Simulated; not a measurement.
**LiAg (Pm-3m), two-dimensional strain map**

The calculation used an electronic-structure code, DFT LDA, scalar-relativistic, plane waves, PAW. Settings: plane waves to 420 eV, k-mesh 20×20×20 (Γ-centred), Gaussian smearing 0.15 eV. No spin polarisation. Energies are free energies at this smearing, counted from the undisturbed cell; pressure is positive in compression.

Reference structure (relaxed at this level; with this scan's settings it stands at 0.1 GPa; it needn't be the usual structure):

```
Li Ag
1.0
     3.04688    0.00000    0.00000
     0.00000    3.04688    0.00000
     0.00000    0.00000    3.04688
Li Ag
1 1
Direct
  0.00000 0.00000 0.00000
  0.50000 0.50000 0.50000
```

The cell is strained by p along both x and y and by q along z, fractional coordinates fixed. Points are written (p, q).

Energy above the undisturbed cell in meV/atom (a dash: not computed):

```
 p \ q  -0.050  -0.025  0.000  0.025  0.050
-0.050    72.9    49.6   32.5   20.0   11.0
-0.025    31.0    16.7      –      –      –
 0.000       –       –    0.0      –      –
```

Pressure in GPa:

| p \ q | -0.050 | -0.025 | 0.000 | 0.025 | 0.050 |
| --- | --- | --- | --- | --- | --- |
| -0.050 | 13.4 | 10.5 | 8.0 | 5.9 | 4.0 |
| -0.025 | 7.8 | 5.5 | – | – | – |
| 0.000 | – | – | 0.1 | – | – |

Time and hardware: 8 of the runs behind this (LDA single point; inputs of 2 atoms) took 2.9 to 7.8 s of wall time each (median 7 s), on one thread (processor not recorded). The program was a development build.
